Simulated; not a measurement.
## Strain response of InRh

These are results of DFT PBEsol, scalar-relativistic, plane waves, PAW, not measurements. Run with 420 eV cutoff, 16×16×16 k-mesh, Gaussian smearing of 0.10 eV, no spin polarisation.

The relaxed crystal:

```
In Rh
1.0
     3.18916    0.00000    0.00000
     0.00000    3.18916    0.00000
     0.00000    0.00000    3.18916
In Rh
1 1
Direct
  0.50000 0.50000 0.50000
  0.00000 0.00000 0.00000
```

Deformation: all cell vectors scaled alike, the atoms relaxed, all within the symmetry that the strain leaves. Energies are extrapolated to zero smearing.

**Question.** Give the structure at -2.0 %.

**Answer.**
```
In Rh
1.0
     3.12537    0.00000    0.00000
     0.00000    3.12537    0.00000
     0.00000    0.00000    3.12537
In Rh
1 1
Direct
  0.50000 0.50000 0.50000
  0.00000 0.00000 0.00000
```
Space group Pm-3m (221), 34.3 meV/atom over the relaxed crystal.

Time and hardware: 7 of the runs behind this (PBEsol single point; inputs of 2 atoms) took 5.1 to 7.3 s of wall time each (median 5.8 s), on one thread of Arm Neoverse V1. The hosts were shared, so the times are rough. The program was a development build.
